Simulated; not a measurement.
## SCF settings study, Pt

The cell (1 atom) is Pt as a measured crystal structure (space group Fm-3m). The computed pressure is over 10 GPa in size, so the cell is far from the computed equilibrium volume. Source: COD entry 1011114; the sample's temperature and pressure aren't taken into account, and it need not be the stable phase.

```xyz
1
Lattice="0.0000 1.9390 1.9390 1.9390 0.0000 1.9390 1.9390 1.9390 0.0000" Properties=species:S:1:pos:R:3 pbc="T T T"
Pt    0.0000    0.0000    0.0000
```

Atoms are numbered from 1 in the order listed.

Level of theory: DFT, PBE, PAW, plane waves, scalar-relativistic.

| Item | Value |
| --- | --- |
| Plane-wave cutoff | 420 eV |
| k-point mesh | 13×13×13 (Γ-centred) |
| Occupations | Fermi–Dirac smearing, 0.05 eV |
| Spin | off |

The starting density is a sum of atomic densities corrected by a trained network, so it is already close to self-consistency.

Launched as:
```sh
dft run input.yaml --threads 2 --pin off --max-ram 5120MiB --backend cpu --events-out ev --progress --plain --runs-dir out
```

Machine: 2 threads of Arm Neoverse V1 (shared host).

Each row changes the named settings. The search for lower states is off throughout, and rows that name a mixer don't switch to direct minimisation unless they say so. “A, then B” is a new run with the settings A changed by B. Counts include iterations that the program adds to test a close or to solve more bands, and some failed runs stop two short of their limit.

| settings | iteration limit | outcome | wall time (s) | result against the default run |
| --- | --- | --- | --- | --- |
| default SCF settings | default | converged in 6 iterations | 0.69 | reference |
| linear mixing, β 0.7, no preconditioner | 100 | converged in 8 iterations | 0.77 | the same free energy |
| Anderson, β 1.5, history 8 | 100 | input refused | 0.03 | invalid value for `scf.mixing.beta`: must be finite and in (0, 1]; got 1.5 |
| Anderson, β 1.5, history 8, then β lowered to 0.375 | 100 | converged in 5 iterations | 0.64 | the same free energy |
| k-point mesh 7x7x7 | 100 | converged in 6 iterations | 0.35 | free energy shifted by +32.7 meV/atom, pressure 22.9 GPa against 21.1 |
| density-residual threshold 1e-4 eV | default | converged in 6 iterations | 0.72 | the same free energy, the program's other tests kept it going past the loose threshold |
| Broyden, β 0.7, preconditioner Resta | 100 | converged in 5 iterations | 0.62 | the same free energy, Resta's filter was dropped, as the levels read as a metal's, so the mixing went unfiltered |
| Anderson, β 0.2, history 4, no preconditioner | 100 | converged in 6 iterations | 0.64 | the same free energy |
| cold smearing, width 2.0 eV | 100 | converged in 5 iterations | 0.63 | free energy shifted by +92.9 meV/atom, zero-width estimate shifted by -65.4 meV/atom, so these numbers say nothing of the material, pressure 14.2 GPa against 21.1 |
| Anderson, β 0.2, history 8, no preconditioner | 100 | converged in 6 iterations | 0.63 | the same free energy |
| 1 band beyond the filled ones | 100 | converged in 6 iterations | 0.75 | the same free energy |

With the default settings (MSR1 mixing, preconditioner none) the run converges, with no gap on the k-mesh. At the default threshold and band count the same state takes 5 iterations at best (“Anderson, β 1.5, history 8, then β lowered to 0.375”) and 8 at worst (“linear mixing, β 0.7, no preconditioner”). 1 of 11 runs gave no result.
